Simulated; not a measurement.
The cell is COD entry 1527667, as deposited and not checked against the literature; nothing was relaxed.

An input for YbInCu4: DFT, PBE, all-electron LAPW, scalar-relativistic.

```yaml
crystal:
  lattice:
    - [0.0, 3.57875, 3.57875]
    - [3.57875, 0.0, 3.57875]
    - [3.57875, 3.57875, 0.0]
  atoms:
    - { symbol: Yb, position: [0.75, 0.75, 0.75] }
    - { symbol: In, position: [0.0, 0.0, 0.0] }
    - { symbol: Cu, position: [0.3746, 0.8762, 0.3746] }
    - { symbol: Cu, position: [0.3746, 0.3746, 0.8762] }
    - { symbol: Cu, position: [0.3746, 0.3746, 0.3746] }
    - { symbol: Cu, position: [0.8762, 0.3746, 0.3746] }
kpoints:
  mp_grid: { grid: [7, 7, 7] }
  band_path:
    path:
      - [0.0, 0.0, 0.0]
      - [-0.5, -0.5, 0.0]
      - [-0.375, -0.375, 0.25]
      - [-0.375, 0.0, 0.375]
      - [0.0, 0.0, 0.0]
      - [0.0, 0.0, 0.5]
      - [-0.5, -0.25, 0.25]
      - [-0.5, -0.5, 0.0]
    npoints: 8
scf:
  occupations: { method: fermi_dirac, width: 0.05 }
hamiltonian:
  xc: pbe
  pseudopotentials: { kind: all_electron, lapw: { basis_error: 0.001 } }
output:
  forces: true
  stress: true
  eigenvalues: true
  populations: true
  dos: { projected: true, de: 0.2, e_range: [-14, 8] }
```

Set-up and iterations as logged by the program (the results part is left out, to be predicted):

```
Yb: projections on atomic orbitals take those of the free atom 1s2 2s2 2p6 3s2 3p6 3d10 4s2 4p6 4d10 4f14 5s2 5p6 5d0 6s2, of charge +0.00 (hamiltonian.pseudopotentials.projection_atoms)
In: projections on atomic orbitals take those of the free atom 1s2 2s2 2p6 3s2 3p6 3d10 4s2 4p6 4d10 5s2 5p1, of charge +0.00 (hamiltonian.pseudopotentials.projection_atoms)
Cu: projections on atomic orbitals take those of the free atom 1s2 2s2 2p6 3s2 3p6 3d10 4s1, of charge +0.00 (hamiltonian.pseudopotentials.projection_atoms)
LAPW: plane waves up to 8.931 Å⁻¹, error target 1.0e-3 eV per atom; small_component_spin mean_spin; Cu in spheres of 1.261 Å, 19 of its electrons in bands, Dirac shells []; In in spheres of 1.491 Å, 21 of its electrons in bands, Dirac shells []; Yb in spheres of 1.491 Å, 40 of its electrons in bands, Dirac shells []
Engine: dft
Pseudopotentials: kind: all_electron
Pseudopotential: Yb, LAPW, valence charge 40, Koelling and Harmon's equation, gaussian nucleus
Pseudopotential: In, LAPW, valence charge 21, Koelling and Harmon's equation, gaussian nucleus
Pseudopotential: Cu, LAPW, valence charge 19, Koelling and Harmon's equation, gaussian nucleus
Functional definition: PBE
  parameter kappa = 0.804
  parameter beta = 0.06672455060314922
  exchange = pbe_x(kappa = kappa, mu = beta*pi^2/3)
  correlation = pbe_c(beta = beta)
Crystal: 6 atoms, lattice volume = 91.669 Å³
Basis set: ecut = 303.8780126122039 eV, 1067 PW (Γ), exchange–correlation at level 2
Bands: 83, of which v1, the nominal top of the filled ones, is band 69 counted from 1 (68 counted from 0)
Symmetry: 24 space group operations
Space group: F-43m (ITA 216), of the structure as read, at distance tolerance 4.5e-5 Å
k-points: 20 of 343 (time reversal used)
Non-local potential: Yb, projectors of the file, none
Non-local potential: In, projectors of the file, none
Non-local potential: Cu, projectors of the file, none
Initial density: superposition of atomic densities (chi_scale 0.1, normalization cell, long waves kept (reshape's long-wave potential 0.00 eV rms))
Initial wavefunctions: plane waves of lowest kinetic energy (no species holds an atomic orbital)
Functional: x = pbe(κ = 0.804, μ = 0.2195149727645171), c = pbe(β = 0.06672455060314922)
iter 1 solved again at ethr=8.70e-3 eV; its pass at ethr=1.00e-1 eV (dr2=1.19e1 eV) is discarded
SCF iter   1: F=—  HF=-722735.073346 eV  |F-HF|=—  |Δ(HF+E_count)|=         —  Δρ=8.32e-2  dr2=1.19e1  ethr=8.70e-3  ⟨swp⟩=2.0  Hψ=10460  notcnv=0
SCF iter   2: F=—  HF=-722820.247985 eV  |F-HF|=—  |Δ(HF+E_count)|=    8.52e1  Δρ=9.50e-2  dr2=2.28e1  ethr=8.70e-3  ⟨swp⟩=3.0  Hψ=5072  notcnv=0
SCF iter   3: F=—  HF=-722758.285445 eV  |F-HF|=—  |Δ(HF+E_count)|=    6.20e1  Δρ=4.06e-2  dr2=4.05e0  ethr=8.70e-3  ⟨swp⟩=2.0  Hψ=4740  notcnv=0
SCF iter   4: F=—  HF=-722732.775177 eV  |F-HF|=—  |Δ(HF+E_count)|=    2.55e1  Δρ=7.90e-2  dr2=1.65e1  ethr=2.95e-3  ⟨swp⟩=3.0  Hψ=5220  notcnv=0
SCF iter   5: F=—  HF=-722729.128172 eV  |F-HF|=—  |Δ(HF+E_count)|=    3.65e0  Δρ=2.63e-2  dr2=1.64e0  ethr=2.95e-3  ⟨swp⟩=2.0  Hψ=4820  notcnv=0
SCF iter   6: F=—  HF=-722729.154975 eV  |F-HF|=—  |Δ(HF+E_count)|=   2.68e-2  Δρ=2.42e-2  dr2=1.37e0  ethr=1.19e-3  ⟨swp⟩=2.0  Hψ=4446  notcnv=0
SCF iter   7: F=—  HF=-722727.922696 eV  |F-HF|=—  |Δ(HF+E_count)|=    1.23e0  Δρ=1.42e-2  dr2=4.73e-1  ethr=1.00e-3  ⟨swp⟩=2.0  Hψ=4888  notcnv=0
SCF iter   8: F=—  HF=-722727.654776 eV  |F-HF|=—  |Δ(HF+E_count)|=   2.68e-1  Δρ=4.71e-3  dr2=5.62e-2  ethr=3.45e-4  ⟨swp⟩=2.0  Hψ=4992  notcnv=0
SCF iter   9: F=—  HF=-722727.624834 eV  |F-HF|=—  |Δ(HF+E_count)|=   2.99e-2  Δρ=4.24e-3  dr2=4.74e-2  ethr=4.10e-5  ⟨swp⟩=2.0  Hψ=4781  notcnv=0
SCF iter  10: F=—  HF=-722727.650882 eV  |F-HF|=—  |Δ(HF+E_count)|=   2.60e-2  Δρ=6.43e-3  dr2=1.07e-1  ethr=3.46e-5  ⟨swp⟩=2.0  Hψ=4775  notcnv=0  recentre
SCF iter  11: F=—  HF=-722727.667254 eV  |F-HF|=—  |Δ(HF+E_count)|=   1.64e-2  Δρ=6.75e-3  dr2=1.19e-1  ethr=3.46e-5  ⟨swp⟩=2.0  Hψ=4621  notcnv=0
SCF iter  12: F=—  HF=-722727.626942 eV  |F-HF|=—  |Δ(HF+E_count)|=   4.03e-2  Δρ=3.79e-3  dr2=3.83e-2  ethr=3.46e-5  ⟨swp⟩=2.0  Hψ=4621  notcnv=0
iter 13 solved again at ethr=6.50e-7 eV; its pass at ethr=2.79e-5 eV (dr2=8.90e-4 eV) is discarded
SCF iter  13: F=—  HF=-722727.613155 eV  |F-HF|=—  |Δ(HF+E_count)|=   1.38e-2  Δρ=7.14e-4  dr2=8.90e-4  ethr=6.50e-7  ⟨swp⟩=2.0  Hψ=8102  notcnv=0
SCF iter  14: F=—  HF=-722727.612853 eV  |F-HF|=—  |Δ(HF+E_count)|=   3.02e-4  Δρ=1.90e-4  dr2=7.30e-5  ethr=6.50e-7  ⟨swp⟩=2.0  Hψ=4781  notcnv=0
SCF iter  15: F=—  HF=-722727.612849 eV  |F-HF|=—  |Δ(HF+E_count)|=   4.86e-6  Δρ=9.61e-5  dr2=7.95e-6  ethr=5.33e-8  ⟨swp⟩=2.0  Hψ=4781  notcnv=0
SCF iter  16: F=—  HF=-722727.612848 eV  |F-HF|=—  |Δ(HF+E_count)|=   1.90e-8  Δρ=4.94e-5  dr2=5.21e-6  ethr=5.80e-9  ⟨swp⟩=2.0  Hψ=4781  notcnv=0
SCF iter  17: F=—  HF=-722727.612848 eV  |F-HF|=—  |Δ(HF+E_count)|=   6.01e-7  Δρ=3.95e-5  dr2=4.59e-6  ethr=3.80e-9  ⟨swp⟩=2.0  Hψ=4781  notcnv=0
SCF iter  18: F=—  HF=-722727.612847 eV  |F-HF|=—  |Δ(HF+E_count)|=   9.82e-7  Δρ=1.21e-5  dr2=3.62e-7  ethr=3.35e-9  ⟨swp⟩=2.0  Hψ=4781  notcnv=0
SCF iter  19: F=—  HF=-722727.612847 eV  |F-HF|=—  |Δ(HF+E_count)|=   6.86e-8  Δρ=4.67e-6  dr2=4.05e-8  ethr=2.64e-10  ⟨swp⟩=2.0  Hψ=4781  notcnv=0
SCF iter  20: F=—  HF=-722727.612847 eV  |F-HF|=—  |Δ(HF+E_count)|=   1.05e-9  Δρ=3.63e-6  dr2=3.06e-8  ethr=2.95e-11  ⟨swp⟩=2.0  Hψ=4781  notcnv=0
SCF iter  21: F=-722727.612847 eV  HF=-722727.612847 eV  |F-HF|=1.00e-8  |Δ(HF+E_count)|=   1.04e-8  Δρ=7.60e-7  dr2=1.47e-9  ethr=2.23e-11  ⟨swp⟩=2.0  Hψ=4781  notcnv=0
```

Semilocal functionals without a Hubbard term describe localised f shells poorly; where the shell is localised, the real material differs.

**Question.** What pressure will this run report?

**Answer.** 4.01 GPa (positive in compression).

**Question.** Is there a band gap?

**Answer.** none: with an odd electron count and no spin polarisation the bands can't all be full, a metal in this set-up (spin order or a larger cell could open a gap).

Run time: the run behind this (6 atoms in its input) took 2.9 min of wall time on 2 threads (processor not recorded). The program was a development build.
